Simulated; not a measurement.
# Does relaxation matter for the field gradients of AlPO₄?

Start: an entry of the Crystallography Open Database (COD), taken as it stands.

Space group P3_121 (No. 152); a = 4.9458, c = 10.9526 Å, γ = 120.00°.

```
site  Wyckoff  site symmetry       x       y       z
  Al       3a            .2.  0.4665  0.0000  0.3333
   P       3b            .2.  0.4669  0.0000  0.8333
  O7       6c              1  0.4157  0.2911  0.3976
 O13       6c              1  0.4150  0.2575  0.8840
```

One atom of each set is listed.

Method: Kohn–Sham DFT, PBE, plane waves and PAW, scalar-relativistic, 420 eV cutoff, Γ-centred 5×5×2 k-points, Fermi–Dirac smearing 0.02 eV.

The largest force at the start is 0.53 eV/Å. Relaxing the ions at fixed cell moves them by 0.058 Å at most (atom 15, O) and 0.047 Å rms.

```csv
site,moved (Å),first shell before,first shell after,V_zz before (10²¹ V/m²),η before
Al,0.018,4 O at 1.73–1.74 Å,4 O at 1.75–1.76 Å,1.09,0.42
P,0.021,4 O at 1.52–1.53 Å,4 O at 1.54 Å,0.55,0.86
O7,0.055,"1 P at 1.53 Å, 1 Al at 1.73 Å, angle 143°","1 P at 1.54 Å, 1 Al at 1.75 Å, angle 140°",10.34,0.17
O13,0.058,"1 P at 1.52 Å, 1 Al at 1.74 Å, angle 142°","1 P at 1.54 Å, 1 Al at 1.76 Å, angle 139°",10.28,0.12
```

Q: What are V_zz and η after the relaxation?

A: 

```tsv
site	V_zz after	η after	change of V_zz
Al	1.01	0.37	-0.08
P	0.45	0.88	-0.10
O7	10.64	0.21	+0.30
O13	10.59	0.16	+0.31
```

The largest change of V_zz is on O13, from 10.28 to 10.59. The whole tensor moves most on O7, by 0.59 along its most changed direction. In per cent, |V_zz| changes by -8 on Al, -18 on P, +3 on O (all sites that start above 0.5).

Time and hardware: of two timed runs behind this (inputs of 18 atoms), the shorter needed 26 s of wall time and the longer 85 s, on one thread of Arm Neoverse V1. Launch command: `dft run input.yaml --threads 1 --pin off --max-ram 2560MiB --backend cpu --events-out ev --progress --plain --runs-dir out`. The hosts were shared, and the program was a development build.
